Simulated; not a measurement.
# NbIr: computed properties

Level of theory: DFT PBE, scalar-relativistic, plane waves, PAW.

Settings: cutoff 420 eV, Γ-centred mesh 14×14×12 on the computed 2-atom cell, Gaussian smearing of 0.10 eV; no spin polarisation.

The structure is relaxed at this level of theory with its symmetry kept. Whether it is the stable form of this composition wasn't checked.

The structure is tetragonal, space group P4/mmm (No. 123). Conventional cell: a = 2.874 Å, b = 2.874 Å, c = 3.890 Å, α = 90.00°, β = 90.00°, γ = 90.00°. Around Nb (site symmetry 4/mmm) lie 8 Ir at 2.81 Å and 4 Nb at 2.87 Å. Around Ir (site symmetry 4/mmm) lie 8 Nb at 2.81 Å and 4 Ir at 2.87 Å.

```json
{
  "Volume per atom": "16.06 Å³",
  "Formation energy from the elements' standard states (uncorrected)": "-0.534 eV/atom",
  "Kohn–Sham band gap": "none (metal)",
  "Density of states at the Fermi level": "1.61 states/eV per cell",
  "Löwdin character within 0.5 eV of the Fermi level": "Nb 4d 58 %, Ir 5d 30 %, unprojected 6 %",
  "Bader charges (e)": "Nb (1 in the cell) 1.13, Ir (1 in the cell) -1.13"
}
```

Spin-orbit coupling is left out, which matters for the bands of heavy elements.

Cost: 1 run of about 0.55 core-minutes, on Arm Neoverse V1 (shared hosts).